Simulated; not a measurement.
All numbers below come from DFT PBE, scalar-relativistic, plane waves, PAW.

Cutoff 420 eV; k points 10×10×10 on the computed 3-atom cell (Γ-centred); Gaussian smearing, width 0.10 eV; no spin polarisation.

```xyz
3
Lattice="4.3252 -0.0136 -0.0224 -2.1744 3.7389 -0.0224 -0.0219 -0.0380 4.1541" Properties=species:S:1:pos:R:3 pbc="T T T"
Y    -0.1654   -0.2865   -0.0382
Ga   -0.0400    2.6723    2.0737
Ga    2.3343    1.3015    2.0737
```

**Question.** Is this geometry at equilibrium? Which atom feels the largest force?

**Answer.** It isn't. Atom 1 (Y) feels (0.73, 1.27, 0.49) eV/Å, 1.544 eV/Å in size.

**Question.** Give all forces and the stress.

**Answer.**
```tsv
atom	Fx	Fy	Fz
Y1	0.732	1.268	0.489
Ga2	0.530	-1.151	-0.244
Ga3	-1.262	-0.117	-0.244
```
Stress (GPa, compression positive):
```
-2.58  3.06  0.89
 3.06  0.96  1.54
 0.89  1.54  2.19
```

The PBE single point behind this (3 atoms in its input) took 25 s on one thread (processor not recorded). The program was a development build.
